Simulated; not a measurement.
**GaIr: convergence with k mesh**

GaIr:

```
Ir Ga
1.0
     3.00400    0.00000    0.00000
     0.00000    3.00400    0.00000
     0.00000    0.00000    3.00400
Ir Ga
1 1
Direct
  0.50000 0.50000 0.50000
  0.00000 0.00000 0.00000
```

| Property | Result |
| --- | --- |
| Program | unnamed code |
| Task | convergence study |
| Functional | LDA |
| Potentials or basis | built-in PAW |
| Cutoff | 420 eV (not typed: the program's choice for these potentials) |
| k mesh | 3 × 3 × 3 |
| Occupations | fermi-dirac, width 0.1 eV |
| Spin | no spin polarisation |

These are the settings of the first run; the series varies k mesh, with any setting tied to it.

Hardware: 2 threads of Arm Neoverse V2, with other jobs on the host.

The values tried are 3 × 3 × 3, 4 × 4 × 4, 5 × 5 × 5, 6 × 6 × 6, 8 × 8 × 8, 10 × 10 × 10, 12 × 12 × 12, 14 × 14 × 14, loosest first. From which on does the energy stay within 1 meV/atom of the tightest run that finished?

From 10 × 10 × 10 on.

```tsv
k mesh	energy less the tightest run, at zero smearing (meV/atom)	pressure (GPa)	gap on the mesh (eV)	SCF cycles	CPU time (s)	peak memory (GiB)
3 × 3 × 3	-104.59	-3.38	1.461	6	0.53	0.26
4 × 4 × 4	98.03	1.10	0.000	6	0.66	0.26
5 × 5 × 5	-9.58	-1.13	-	6	0.67	0.26
6 × 6 × 6	1.66	-1.34	0.000	6	0.89	0.27
8 × 8 × 8	1.79	-1.04	0.000	6	1.2	0.28
10 × 10 × 10	0.23	-1.50	0.000	6	2	0.3
12 × 12 × 12	0.32	-1.38	0.000	6	2.2	0.32
14 × 14 × 14	0.00	-1.43	0.000	6	3	0.33
```

Against the tightest run, the pressure stays within 0.1 GPa from 10 × 10 × 10 on; the gap on the mesh stays within 0.01 eV from 6 × 6 × 6 on. Meshes of other sizes hit other points, so gaps and Fermi surfaces needn't settle smoothly. The tightest run that finished is the yardstick and may itself not be fully converged.

Caveat, for the tightest run too: the PAW data sets come from PBE, with cores solved anew for the run's functional, which leaves a small shift of forces and pressure. The run has no spin-orbit coupling, so splittings on Ir are missing.
